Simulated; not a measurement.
# PbAu2 (Fd-3m): other levels of theory at one geometry

An exercise on one series of results from a longer session: the logs are not shown, and one member is left open.

Method: DFT at several levels, plane waves, PAW.

1 further run of the same task is left out (it didn't finish). Runs told in other sessions of the task aren't counted.

## The structure to begin with

Symmetry: Fd-3m, No. 227, cubic system. Conventional cell: a = 8.111 Å, b = 8.111 Å, c = 8.111 Å, α = 90.00°, β = 90.00°, γ = 90.00°. Pb (site symmetry -43m) is surrounded by 12 Au at 3.36 Å and 4 Pb at 3.51 Å. Around Au (site symmetry -3m) lie 6 Au at 2.87 Å and 6 Pb at 3.36 Å.

As a file:

```cif
data_structure
_symmetry_space_group_name_H-M 'P 1'
_symmetry_Int_Tables_number 1
_cell_length_a 5.7352
_cell_length_b 5.7352
_cell_length_c 5.7352
_cell_angle_alpha 60.000
_cell_angle_beta 60.000
_cell_angle_gamma 60.000
_cell_volume 133.39
loop_
_atom_site_label
_atom_site_type_symbol
_atom_site_fract_x
_atom_site_fract_y
_atom_site_fract_z
_atom_site_occupancy
Pb1 Pb 0.50000 0.50000 0.50000 1
Pb2 Pb 0.75000 0.75000 0.75000 1
Au1 Au 0.12500 0.12500 0.12500 1
Au2 Au 0.62500 0.12500 0.12500 1
Au3 Au 0.12500 0.12500 0.62500 1
Au4 Au 0.12500 0.62500 0.12500 1
```

An earlier run at PBE left this cell at 22.232 Å³/atom and 0.06 GPa (6×6×6 mesh), a metal on this mesh.

Levels to run: PBE+SOC; r²SCAN; PBEsol; LDA. Hardware: 4 threads of Arm Neoverse V2, shared host.

The first run:

input.yaml reads:

```yaml
crystal:
  lattice:
    - [0.0, 4.0553672399, 4.0553672399]
    - [4.0553672399, 0.0, 4.0553672399]
    - [4.0553672399, 4.0553672399, 0.0]
  atoms:
    - { symbol: Pb, position: [0.5, 0.5, 0.5] }
    - { symbol: Pb, position: [0.75, 0.75, 0.75] }
    - { symbol: Au, position: [0.125, 0.125, 0.125] }
    - { symbol: Au, position: [0.625, 0.125, 0.125] }
    - { symbol: Au, position: [0.125, 0.125, 0.625] }
    - { symbol: Au, position: [0.125, 0.625, 0.125] }
basis:
  ecutwfc: 420
  ecutrho_ratio: 4
kpoints:
  mp_grid: { grid: [6, 6, 6] }
hamiltonian:
  xc: pbe
scf:
  occupations: { method: gaussian, width: 0.05 }
output:
  forces: true
  stress: true
  eigenvalues: true
  populations: true
  dos: { projected: true, de: 0.02 }
  write_density: true
  write_potential: true
  elf: true
  volumetric_format: npy
magnetization:
  noncollinear: true
  spin_orbit: true
```

On the command line:

```bash
$ dft run input.yaml --threads 4 --pin off --max-ram 7168MiB --backend cpu --events-out ev --progress --plain --runs-dir out
```

Steps of the session up to this table: PBE+SOC; r²SCAN; PBEsol; LDA.

One of the session's tables, all rows but one given; the rest of the session is left out.

| level | pressure (GPa) |
| --- | --- |
| PBE | 0.1 |
| LDA | -8.1 |
| PBEsol | -5.3 |
| PBE+SOC | -0.6 |
| r²SCAN | ? |

Estimate the missing values for r²SCAN.

The run gave: pressure (GPa): -2.4. In the column «pressure (GPa)» it lies between PBEsol (-5.3) and PBE+SOC (-0.6).

The pressure runs from -8.1 GPa (LDA) to 0.1 GPa (PBE); a negative pressure means that level wants a smaller cell, a positive one a larger cell. Total energies of different levels have different zeros and can't be compared.

Wall time of the runs with 6 atoms in the input: LDA single point, 2.3 s; PBEsol single point, 2.4 s; r2SCAN single point, 5.7 s; PBE single point, 19 s; PBE single point with spin-orbit coupling, 23 s. They ran on 4 threads of Arm Neoverse V2. The times give a sense of scale, and aren't a controlled comparison. The machines were shared, so the times are rough. The program was a development build.
